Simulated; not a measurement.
**TlCrS2 (R3m): the volume from the results**

The reference geometry is a structure as deposited in COD; nothing is relaxed.

Functional, mesh and filling: PBE, 11×11×11 k mesh, Fermi–Dirac smearing of 0.05 eV. PAW means the program on its default frozen-core files. Site moments are integrated in spheres about the atoms.

The run was typed so:

```yaml
crystal:
  lattice:
    - [1.769, 1.0213326262, 7.3066666667]
    - [-1.769, 1.0213326262, 7.3066666667]
    - [0.0, -2.0426652524, 7.3066666667]
  atoms:
    - { symbol: Cr, position: [0.0, 0.0, 0.0], spin: 3.0 }
    - { symbol: Tl, position: [0.1667, 0.1667, 0.1667] }
    - { symbol: S, position: [0.39, 0.39, 0.39] }
    - { symbol: S, position: [0.61, 0.61, 0.61] }
magnetization:
  spin_polarized: true
kpoints:
  mp_grid: { grid: [11, 11, 11] }
scf:
  occupations: { method: fermi_dirac, width: 0.05 }
  lower_state_search: "off"
hamiltonian:
  xc: pbe
  pseudopotentials: { kind: paw }
output:
  forces: true
  stress: true
  eigenvalues: true
  populations: true
  write_density: true
  write_potential: true
  elf: true
  volumetric_format: npy
```

Command: `dft run input.yaml --threads 2 --pin off --max-ram 6144MiB --backend cpu --events-out ev --progress --plain --runs-dir out`

The cell is scaled evenly, and every run starts from the same moments. Some of the runs:

```json
{"V/V₀": "0.9", "cell moment (μB)": "2.87", "largest site moment (μB)": "2.45", "F − F(V₀) (meV/atom)": "113"}
{"V/V₀": "0.95", "cell moment (μB)": "2.94", "largest site moment (μB)": "2.55", "F − F(V₀) (meV/atom)": "40"}
{"V/V₀": "1.1", "cell moment (μB)": "3.00", "largest site moment (μB)": "2.78", "F − F(V₀) (meV/atom)": "-7"}
```

Another run of the series gave cell moment (μB) = 3.00, largest site moment (μB) = 2.71, F − F(V₀) (meV/atom) = -14. At which V/V₀ was it made?
A. 0.72
B. 1.05
C. 1.18
D. 0.8
E. 0.85

B. V/V₀ = 1.05.

Another run of the series gave cell moment (μB) = 2.20, largest site moment (μB) = 1.77, F − F(V₀) (meV/atom) = 820. At which V/V₀ was it made?
A. 0.85
B. 1.05
C. 0.8
D. 0.72
E. 1.18

D. V/V₀ = 0.72.

The whole series:

```json
{"V/V₀": "0.72", "cell moment (μB)": "2.20", "largest site moment (μB)": "1.77", "F − F(V₀) (meV/atom)": "820"}
{"V/V₀": "0.8", "cell moment (μB)": "2.59", "largest site moment (μB)": "2.16", "F − F(V₀) (meV/atom)": "396"}
{"V/V₀": "0.85", "cell moment (μB)": "2.73", "largest site moment (μB)": "2.31", "F − F(V₀) (meV/atom)": "227"}
{"V/V₀": "0.9", "cell moment (μB)": "2.87", "largest site moment (μB)": "2.45", "F − F(V₀) (meV/atom)": "113"}
{"V/V₀": "0.95", "cell moment (μB)": "2.94", "largest site moment (μB)": "2.55", "F − F(V₀) (meV/atom)": "40"}
{"V/V₀": "1", "cell moment (μB)": "2.98", "largest site moment (μB)": "2.64", "F − F(V₀) (meV/atom)": "0"}
{"V/V₀": "1.05", "cell moment (μB)": "3.00", "largest site moment (μB)": "2.71", "F − F(V₀) (meV/atom)": "-14"}
{"V/V₀": "1.1", "cell moment (μB)": "3.00", "largest site moment (μB)": "2.78", "F − F(V₀) (meV/atom)": "-7"}
{"V/V₀": "1.18", "cell moment (μB)": "3.00", "largest site moment (μB)": "2.87", "F − F(V₀) (meV/atom)": "35"}
```

Under strong compression frozen cores are worth checking against an all-electron run. The runs typed with the search for lower states off end where their start leads. Spin–orbit coupling is left out although heavy atoms are present. The magnetic state is the one that this cell and start allow. It needn't be the compound's measured order, which may need a larger cell or be absent.

Timing: 9 timed runs behind this (inputs of 4 atoms) needed 34 to 52 s of wall time each (median 46 s), on 2 threads of Arm Neoverse V1. The hosts were shared with other jobs. The program was a development build.
